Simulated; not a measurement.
Ta2C:

```xyz
3
Lattice="3.1059 0.0000 0.0000 -1.5530 2.6898 0.0000 0.0000 0.0000 4.9464" Properties=species:S:1:pos:R:3 pbc="T T T"
Ta    1.5530    0.8966    3.6999
Ta    0.0000    1.7932    1.2465
C     0.0000    0.0000    0.0000
```

| Item | Value |
| --- | --- |
| Program | unnamed code |
| Task | relaxation of cell and atoms |
| Functional | PBE |
| Potentials or basis | built-in PAW |
| Cutoff | 420 eV (not typed: the program's choice for these potentials) |
| k mesh | 10 × 10 × 6 |
| Occupations | fermi-dirac, width 0.05 eV |
| Spin | no spin polarisation |

At the start: volume 13.77 Å³/atom.

Problem. Where does the relaxation end?

Solution. It ends after 5 steps and the volume is 13.96 Å³/atom (+1.4 %); space group P-3m1 (No. 164, to 0.05 Å).

Step by step:
```csv
step,energy change (eV),largest force (eV/Å),volume (Å³)
1,0.0000,0.1976,41.32
2,-0.0069,0.0914,41.89
3,-0.0071,0.0072,41.89
4,-0.0072,0.0017,41.89
5,-0.0079,0.0022,41.89
```

Final structure:
```
Ta C
1.0
     3.12337    0.00000    0.00000
    -1.56168    2.70492    0.00000
     0.00000    0.00000    4.95785
Ta C
2 1
Direct
  0.66667 0.33333 0.74735
  0.33333 0.66667 0.25265
  0.00000 0.00000 0.00000
```

Caveat: the plane-wave basis is chosen anew once the cell has moved, so the energies of steps on either side of that aren't comparable.

The PBE cell relaxation behind this (3 atoms in its input) needed 12 s of wall time on 2 threads of Arm Neoverse V1, with a peak memory of 0.42 GiB. Launch command: `dft run input.yaml --threads 2 --pin off --max-ram 5632MiB --backend cpu --events-out ev --progress --plain --runs-dir out`. The host was shared, and the program was a development build.
